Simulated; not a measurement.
The system is LiBr.

```
CELL_PARAMETERS angstrom
0.00000 2.75065 2.75065
2.75065 0.00000 2.75065
2.75065 2.75065 0.00000
ATOMIC_POSITIONS crystal
Br 0.50000 0.50000 0.50000
Li 0.00000 0.00000 0.00000
```

- Program: an electronic-structure code
- Task: single point
- Functional: PBE
- Potentials or basis: built-in PAW
- Cutoff: 420 eV (not typed: the program's choice for these potentials)
- k mesh: 8 × 8 × 8
- Occupations: fermi-dirac, width 0.05 eV
- Spin: no spin polarisation

On this cell: pressure 0.1 GPa; largest force zero by symmetry; band gap on the k mesh 4.94 eV, direct.

The same run follows on a disturbed copy (atoms moved at random, drawn with an rms of 0.05 Å):

```
Br Li
1.0
     0.00000    2.75065    2.75065
     2.75065    0.00000    2.75065
     2.75065    2.75065    0.00000
Br Li
1 1
Direct
  0.48086 0.51112 0.50882
  0.01860 0.99315 0.99891
```

What changes?

The energy moves by +1.8 meV/atom; pressure 0.3 GPa; largest force 0.060 eV/Å; band gap on the k mesh 4.93 eV, direct.

Forces on the atoms (eV/Å):
```
Br  -0.039  0.038  0.026
Li   0.039 -0.038 -0.026
```

Stress tensor (GPa, compression positive):
```
0.28 0.00 0.00
0.00 0.28 0.00
0.00 0.00 0.20
```

Of two timed runs behind this (PBE single point; inputs of 2 atoms), the shorter needed 2.1 s of wall time and the longer 9.8 s, on one thread of Intel Xeon at 2.3 GHz. Launch command: `dft run input.yaml --threads 1 --pin off --max-ram 3584MiB --backend cpu --events-out ev --progress --plain --runs-dir out`. The hosts were shared, so the times are rough. The program was a development build.
